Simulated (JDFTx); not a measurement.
ZnF2:

```
Zn F
1.0
     4.70480    0.00000    0.00000
     0.00000    4.70480    0.00000
     0.00000    0.00000    3.13380
Zn F
2 4
Direct
  0.50000 0.50000 0.50000
  0.00000 0.00000 0.00000
  0.80240 0.19760 0.50000
  0.69760 0.69760 0.00000
  0.19760 0.80240 0.50000
  0.30240 0.30240 0.00000
```

```yaml
Program: JDFTx 1.7.0 (patched build)
Task: single point
Functional: PBEsol
Potentials_or_basis: PseudoDojo-SR-PBEsol-0.4.1-standard with smoothed tails
Cutoff: 1143 eV
Density_cutoff: 9143 eV
k_mesh: 6 × 6 × 9
Occupations: fermi-dirac, width 0.05 eV
Spin: no spin polarisation
```

On this cell: pressure -0.4 GPa; largest force 0.079 eV/Å; band gap on the k mesh 3.54 eV, direct.

The same run follows on a disturbed copy (atoms moved at random, drawn with an rms of 0.05 Å):

```
CELL_PARAMETERS angstrom
4.70480 0.00000 0.00000
0.00000 4.70480 0.00000
0.00000 0.00000 3.13380
ATOMIC_POSITIONS crystal
Zn 0.50345 0.50940 0.51549
Zn 0.99657 0.00611 0.99459
F 0.81194 0.20049 0.51529
F 0.70656 0.69951 0.98923
F 0.19875 0.79981 0.49218
F 0.29703 0.30581 0.00567
```

Problem. What does the disturbed cell give?

Solution. The energy moves by +9.3 meV/atom; pressure 0.0 GPa; largest force 0.569 eV/Å; band gap on the k mesh 3.49 eV, direct.

Forces on the atoms (eV/Å):
```
Zn  -0.125 -0.338 -0.378
Zn   0.385 -0.132  0.293
F   -0.380  0.216 -0.364
F   -0.202 -0.141  0.350
F   -0.088  0.201 -0.005
F    0.411  0.192  0.104
```

Stress tensor (GPa, compression positive):
```
 0.01  0.23  0.67
 0.23  0.14 -0.15
 0.67 -0.15 -0.19
```

Caveats: an odd mesh through Γ misses points on the zone boundary, where band edges often lie.

Of two timed runs behind this (PBEsol single point; inputs of 6 atoms), the shorter needed 10 min of wall time and the longer 25 min, on one thread of AMD EPYC 7R43 (Zen 3) or Intel Xeon at 2.7 GHz. Launch command: `jdftx -c 1 -i ZnF2.in -o ZnF2.out`. The hosts were shared with other jobs.
